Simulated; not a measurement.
BaGe2: pressure against volume

A database entry relaxed whole under r2SCAN (I4_1/amd):

```yaml
crystal:
  lattice:
    - [-2.40063, 2.40063, 7.34982]
    - [2.40063, -2.40063, 7.34982]
    - [2.40063, 2.40063, -7.34982]
  atoms:
    - { symbol: Ba, position: [0.00000, 0.00000, 0.00000] }
    - { symbol: Ba, position: [0.75000, 0.25000, 0.50000] }
    - { symbol: Ge, position: [0.41670, 0.41670, 0.00000] }
    - { symbol: Ge, position: [0.16670, 0.66670, 0.50000] }
    - { symbol: Ge, position: [0.33330, 0.83330, 0.50000] }
    - { symbol: Ge, position: [0.58330, 0.58330, 0.00000] }
```

The cell was scaled uniformly, its shape held, and the atoms relaxed at each volume with plane-wave PAW DFT (r2SCAN, 500 eV, 10×10×10 Γ-centred mesh, fermi-dirac occupations of width 0.100 eV; no spin, no spin-orbit coupling). One row is withheld.

```json
{"volume (Å³/atom)": "26.544", "energy over the lowest (meV/atom)": "14.9", "pressure (GPa)": "3.07"}
{"volume (Å³/atom)": "27.109", "energy over the lowest (meV/atom)": "6.2", "pressure (GPa)": "1.93"}
{"volume (Å³/atom)": "27.673", "energy over the lowest (meV/atom)": "1.4", "pressure (GPa)": "0.91"}
{"volume (Å³/atom)": "28.238", "energy over the lowest (meV/atom)": "0.0", "pressure (GPa)": "-0.02"}
{"volume (Å³/atom)": "28.803", "energy over the lowest (meV/atom)": "?", "pressure (GPa)": "?"}
{"volume (Å³/atom)": "29.368", "energy over the lowest (meV/atom)": "6.1", "pressure (GPa)": "-1.58"}
{"volume (Å³/atom)": "29.932", "energy over the lowest (meV/atom)": "13.0", "pressure (GPa)": "-2.25"}
```

**Question.** Fit the pressures of the other rows to the third-order Birch-Murnaghan form.

**Answer.** With f = [(V₀/V)^(2/3) − 1]/2 and P = 3B₀f(1 + 2f)^(5/2)[1 + 3(B₀′ − 4)f/2], least squares gives V₀ = 28.23 Å³ an atom, B₀ = 43.7 GPa and B₀′ = 4.4; the rows miss the fit by less than 0.01 GPa. The slope of the energies differs from these pressures by less than 0.05 GPa.

**Question.** What does the withheld row hold?

**Answer.** The fit gives -0.84 GPa at 28.803 Å³; the run gave -0.84 GPa and 1.7 meV an atom.

Caveats: the shape of the cell was held, so B₀ is an upper bound where the axes differ in stiffness; 0 K, fixed nuclei; the symmetry was kept, and this need not be the phase that is stable at 0 K; one mesh for all volumes; pressure is positive in compression.

Run times: 8 timed runs behind this (inputs of 6 atoms) took 98 s to 3.3 min of wall time each (median 2.5 min), on 2 threads of Intel Xeon Platinum 8375C (Ice Lake). Launch command: `dft run input.yaml --threads 2 --pin off --max-ram 5632MiB --backend cpu --events-out ev --progress --plain --runs-dir out`. The hosts were shared, and the program was a development build.
